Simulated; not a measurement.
Crystal: MoSe2.

```
Mo Se
1.0
     1.66007    0.95844    6.85979
    -1.66007    0.95844    6.85979
     0.00000   -1.91688    6.85979
Mo Se
1 2
Direct
  0.66676 0.66676 0.66676
  0.25306 0.25306 0.25306
  0.41384 0.41384 0.41384
```

Measurements of this composition are mostly on another form, of space group No. 194.

- Program: an electronic-structure code
- Task: single point
- Functional: PBE
- Potentials or basis: built-in PAW
- Cutoff: 420 eV (not typed: the program's choice for these potentials)
- k mesh: 9 × 9 × 9
- Occupations: fermi-dirac, width 0.05 eV
- Spin: no spin polarisation

On this cell: pressure 1.4 GPa; largest force 0.220 eV/Å; band gap on the k mesh 1.18 eV, indirect (least direct gap 1.43 eV).

The same run follows on a disturbed copy (atoms moved at random, drawn with an rms of 0.05 Å):

```
Mo Se
1.0
     1.66007    0.95844    6.85979
    -1.66007    0.95844    6.85979
     0.00000   -1.91688    6.85979
Mo Se
1 2
Direct
  0.65668 0.67054 0.66683
  0.26638 0.25385 0.24080
  0.42268 0.40904 0.40796
```

**Question.** What does the disturbed cell give?

**Answer.** The energy moves by +20.8 meV/atom; pressure 2.6 GPa; largest force 1.552 eV/Å; band gap on the k mesh 1.10 eV, indirect (least direct gap 1.41 eV).

Forces on the atoms (eV/Å):
```
Mo   0.784  0.594  1.201
Se  -0.413 -0.419 -1.088
Se  -0.371 -0.175 -0.113
```

Stress tensor (GPa, compression positive):
```
 1.09 -0.82  0.08
-0.82  2.37  0.90
 0.08  0.90  4.41
```

Caveats: odd divisions of the mesh miss points on the zone boundary, where band edges often lie, so the gap on the mesh can be too wide.

A k mesh can miss the band edges.

Run times: of two timed runs behind this (PBE single point; inputs of 3 atoms), the shorter took 7.6 s of wall time and the longer 36 s, on 2 threads of Intel Xeon at 2.7 GHz. Launch command: `dft run input.yaml --threads 2 --pin off --max-ram 5120MiB --backend cpu --events-out ev --progress --plain --runs-dir out`. The hosts were shared, and the program was a development build.
